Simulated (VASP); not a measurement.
# ZrO₂: optical spectrum of independent particles, by functional and spin-orbit coupling

ZrO₂, Fm-3m (no. 225), 3 atoms in the cell.

| Functional | Spin-orbit coupling | ε at zero frequency, electronic | Mean energy of the absorption, weighted by Im ε (eV) | Refractive index at 633 nm | Refractive index at 1064 nm | Direct gap on the mesh (eV) | Time (s) |
|---|---|---|---|---|---|---|---|
| PBE | no | 5.85 | 9.09 | 2.50 | 2.45 | 3.80 | 12 |
| LDA | no | 6.00 | 9.12 | 2.54 | 2.48 | 3.65 | 8.5 |
| PBEsol | no | 5.96 | 9.10 | 2.53 | 2.47 | 3.71 | 12 |
| r2SCAN | no | 5.26 | 9.35 | 2.35 | 2.31 | 4.27 | 48 |
| TB-mBJ | no | 4.82 | 9.44 | 2.25 | 2.21 | 4.93 | 63 |
| AM05 | no | 5.93 | 9.11 | 2.52 | 2.46 | 3.75 | 8.6 |
| PBE | yes | 5.86 | 9.09 | 2.50 | 2.45 | 3.80 | 34 |
| TB-mBJ | yes | 4.83 | 9.43 | 2.25 | 2.21 | 4.90 | 289 |

Limits: The 8×8×8 mesh is coarse for a spectrum: peaks stand apart that a denser mesh merges; the pull between electron and hole is left out; rows 1, 2, 3, 4, 6, 7: the onset follows the functional's gap, which semilocal functionals usually make too small.

## Input of the first row

INCAR:
```
PREC = Accurate
ENCUT = 460
ISMEAR = 0
SIGMA = 0.02
EDIFF = 1E-7
LASPH = True
KPAR = 4
LWAVE = True
LCHARG = False
LOPTICS = True
ALGO = Normal
NBANDS = 32
NEDOS = 2000
CSHIFT = 0.1
GGA = PE
```

KPOINTS:
```
k-points
0
Gamma
  8 8 8
```

POSCAR:
```
ZrO2
1.0
    0.0000000000      2.5450727058      2.5450727058
    2.5450727058      0.0000000000      2.5450727058
    2.5450727058      2.5450727058      0.0000000000
Zr O
1 2
Direct
    0.0000000000      0.0000000000      0.0000000000
    0.7500000000      0.7500000000      0.7500000000
    0.2500000000      0.2500000000      0.2500000000
```

Commands:
```
cat potpaw_PBE.64/Zr_sv/POTCAR potpaw_PBE.64/O/POTCAR > POTCAR
mpirun -np 4 vasp_std > vasp.out
```

Changes of row 7 against the first:
```
- NBANDS = 32
+ NBANDS = 64
+ LSORBIT = True
+ MAGMOM = 9*0
+ GGA_COMPAT = False
- vasp_std
+ vasp_ncl
```

VASP 6.6.1 took 12 s on 4 cores (Intel Xeon 6975P-C (Granite Rapids)), a shared host.
